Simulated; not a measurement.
# Stress against strain in TaS$_{2}$

```
CELL_PARAMETERS angstrom
1.66881 0.96349 6.32841
-1.66881 0.96349 6.32841
0.00000 -1.92698 6.32841
ATOMIC_POSITIONS crystal
Ta 0.16675 0.16675 0.16675
S 0.58181 0.58181 0.58181
S 0.41845 0.41845 0.41845
```

Atoms are numbered in the order listed.

Conventional cell: a = 3.338 Å, b = 3.338 Å, c = 18.985 Å, α = 90.00°, β = 90.00°, γ = 120.00°. Ta (atom 1) is surrounded by 6 S at 2.47 Å. Around S (atom 2) lie 3 Ta at 2.47 Å. S (atom 3) is surrounded by 3 Ta at 2.47 Å.

The cell is the one relaxed in the Materials Project (mp-10014), not relaxed further here; entries there can be hypothetical.

Spin polarisation is left out, and whether a magnetic state lies lower isn't shown here.

Spin–orbit coupling is left out, though it moves levels of the heavy atoms by tenths of an eV or more.

Computed with DFT, LDA, all-electron LAPW, scalar-relativistic.

Settings: a Γ-centred 13×13×13 k mesh, Fermi–Dirac smearing of 0.03 eV, basis error target 1 meV/atom, no spin polarisation.

The strain is applied along the Cartesian axes of the cell as listed (γ is the engineering shear, twice εxy = εyz = εzx). Fractional coordinates are held (clamped ions).

σ is the change of stress from the unstrained cell, whose pressure is -5.38 GPa (positive in compression); in σ tension is positive, so slopes are stress–strain coefficients at that pressure. In a metal the k mesh adds noise.

Only quantities that a quadratic follows smoothly over the whole series are listed; rougher ones are left out.

```tsv
γ	σxy (GPa)	σyz (GPa)
-0.0300	-1.97	-2.18
-0.0200	-1.28	-1.43
-0.0100	-0.63	-0.70
0.0000	0.00	0.00
0.0300	1.85	2.07
```

(1) Fit the series and read off the stiffness at zero strain.

(2) One run, at γ = 0.0100, is withheld. Predict its row.

Results:

(1) Least-squares fits y = p0 + p1 x + p2 x² to the rows give σxy (GPa): p1 = 63.5, p2 = -74; σyz (GPa): p1 = 70.7, p2 = -69.

(2) The fits give 0.64, 0.71; the run gave 0.61, 0.69.

Cost: 6 timed runs behind this (inputs of 3 atoms) took 4.6 to 21 min of wall time each (median 17 min), on one thread of Arm Neoverse V2 or Intel Xeon Platinum 8488C (Sapphire Rapids). Launch command: `dft run input.yaml --threads 1 --pin off --max-ram 6144MiB --backend cpu --events-out ev --progress --plain --runs-dir out`. The hosts were shared, and the program was a development build.
